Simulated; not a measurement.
A relaxation computed with an electronic-structure code, from input to last step.

```yaml
crystal:
  lattice:
    - [0.0, 3.657, 3.657]
    - [3.657, 0.0, 3.657]
    - [3.657, 3.657, 0.0]
  atoms:
    - { symbol: Na, position: [0.25, 0.25, 0.25] }
    - { symbol: Na, position: [0.75, 0.75, 0.75] }
    - { symbol: Te, position: [0.0, 0.0, 0.0] }
basis:
  ecutwfc: 420
kpoints:
  mp_grid: { grid: [6, 6, 6] }
hamiltonian:
  xc: pbe
scf:
  occupations: { method: gaussian, width: 0.02 }
output:
  forces: true
  stress: true
  eigenvalues: true
  write_density: true
  write_potential: true
  elf: true
  volumetric_format: npy
relax:
  adjacent_minimum: "off"
  f_tol: 0.005
  max_steps: 80
  cell: { stress_tol: 0.05 }
```

```bash
dft run input.yaml --threads 1 --pin off --max-ram 2560MiB --backend cpu --events-out ev --progress --plain --runs-dir out
```

Computed with an electronic-structure code, DFT PBE, scalar-relativistic, plane waves, PAW.

Of 4 frames 3 are shown, positions in Å and forces in eV/Å; the SCF threshold varies from step to step. Steps run on the plane waves of an earlier cell, with a Pulay correction in the pressure. The basis is chosen afresh for the last frame, the zero of the energies, and at times for earlier ones too; energy and pressure step there, also at an unchanged geometry.

```xyz
3
Lattice="0.0000 3.6570 3.6570 3.6570 0.0000 3.6570 3.6570 3.6570 0.0000" Properties=species:S:1:pos:R:3:forces:R:3 pbc="T T T" step=1 free_energy_over_end_meV_per_atom=0.11 pressure_GPa=0.14
Na    1.8285    1.8285    1.8285    0.0000    0.0000    0.0000
Na    5.4855    5.4855    5.4855    0.0000    0.0000    0.0000
Te    0.0000    0.0000    0.0000    0.0000    0.0000    0.0000
3
Lattice="0.0000 3.6619 3.6619 3.6619 0.0000 3.6619 3.6619 3.6619 0.0000" Properties=species:S:1:pos:R:3:forces:R:3 pbc="T T T" step=2 free_energy_over_end_meV_per_atom=0.03 pressure_GPa=0.06
Na    1.8310    1.8310    1.8310    0.0000    0.0000    0.0000
Na    5.4929    5.4929    5.4929    0.0000    0.0000    0.0000
Te    0.0000    0.0000    0.0000    0.0000    0.0000    0.0000
3
Lattice="0.0000 3.6658 3.6658 3.6658 0.0000 3.6658 3.6658 3.6658 0.0000" Properties=species:S:1:pos:R:3:forces:R:3 pbc="T T T" step=4 free_energy_over_end_meV_per_atom=0.00 pressure_GPa=0.00
Na    1.8329    1.8329    1.8329    0.0000    0.0000    0.0000
Na    5.4988    5.4988    5.4988    0.0000    0.0000    0.0000
Te    0.0000    0.0000    0.0000    0.0000    0.0000    0.0000
```

It took 7.4 s on 1 thread of Arm Neoverse V2 (shared host), peak memory 0.35 GiB.